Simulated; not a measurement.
# Relaxation of MgAu

Level of theory: DFT PBEsol, scalar-relativistic, plane waves, PAW. Settings: 420 eV cutoff, 14×14×14 k-mesh, Gaussian smearing of 0.10 eV, no spin polarisation.

What was changed: biaxial strain in the a-b plane, c and atoms relaxed: +2.0 %.

Spin–orbit coupling is left out, which can shift energies with elements as heavy as these.

Input:

```yaml
crystal:
  lattice:
    - [3.3231458651, 0.0, 0.0]
    - [0.0, 3.3231458651, 0.0]
    - [0.0, 0.0, 3.2188903085]
  atoms:
    - { symbol: Mg, position: [0.5, 0.5, 0.5] }
    - { symbol: Au, position: [0.0, 0.0, 0.0] }
basis:
  ecutwfc: 420
kpoints:
  mp_grid: { grid: [14, 14, 14] }
hamiltonian:
  xc: pbesol
scf:
  occupations: { method: gaussian, width: 0.1 }
output:
  forces: true
  stress: true
  eigenvalues: true
relax:
  adjacent_minimum: "off"
  f_tol: 0.008
  max_steps: 40
  cell: { stress_tol: 0.05, fix: [a, b, gamma] }
```

F is the free energy. Steps run on the plane waves of an earlier cell, but the last one, and at times one on the way, on a freshly chosen basis, so a repeated geometry can differ a little in energy. The held parts of the cell keep their stress, so P needn't end at zero.

Steps:

```tsv
step	F − F(1) (eV)	largest force component (eV/Å)	V (Å³/atom)	P (GPa)
1	0.0000	0.000	17.774	-2.37
2	-0.0024	0.000	17.479	-0.95
3	-0.0025	0.000	17.539	-1.25
4	-0.0025	0.000	17.530	-1.21
5	-0.0024	0.000	17.530	-1.21
```

Relaxed structure:

```xyz
2
Lattice="3.3231 0.0000 0.0000 0.0000 3.3231 0.0000 0.0000 0.0000 3.1748" Properties=species:S:1:pos:R:3 pbc="T T T"
Mg    1.6616    1.6616    1.5874
Au    0.0000    0.0000    0.0000
```

It takes space group P4/mmm (No. 123, tetragonal). Conventional cell: a = 3.323 Å, b = 3.323 Å, c = 3.175 Å, α = 90.00°, β = 90.00°, γ = 90.00°. Around Mg (site symmetry 4/mmm) lie 8 Au at 2.84 Å and 2 Mg at 3.17 Å. Au (site symmetry 4/mmm) has 8 Mg at 2.84 Å and 2 Au at 3.17 Å as nearest neighbours.

The run converged. The run took about 50 core-seconds.